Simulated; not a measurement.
Crystal: Mo2N.

```
Mo N
1.0
     1.44078    0.83184    5.00210
    -1.44078    0.83184    5.00210
     0.00000   -1.66367    5.00210
Mo N
2 1
Direct
  0.75711 0.75711 0.75711
  0.24289 0.24289 0.24289
  0.00000 0.00000 0.00000
```

The cell comes from a database or a generator and needn't be the stable form of this composition.

Base run:

* Program: an electronic-structure code
* Functional: r2SCAN
* Potentials or basis: all-electron LAPW, scalar-relativistic
* Cutoff: 311 eV (chosen from the basis error)
* Basis error allowed: 0.002 eV/atom
* k mesh: 11 × 11 × 11
* Occupations: fermi-dirac, width 0.05 eV
* Spin: no spin polarisation

Its results: pressure -1.0 GPa; largest force 0.006 eV/Å.

Problem. The run is repeated on the same cell with these changes: functional from r2SCAN to PBEsol. What comes out?

Solution. Pressure -7.0 GPa; largest force 0.280 eV/Å.

Wall times with 3 atoms in the input: PBEsol band structure, 33 s; r2SCAN band structure, 38 s. They ran on 2 threads of Arm Neoverse V2. The times give a sense of scale, and aren't a controlled comparison. The hosts were shared with other jobs. The program was a development build.
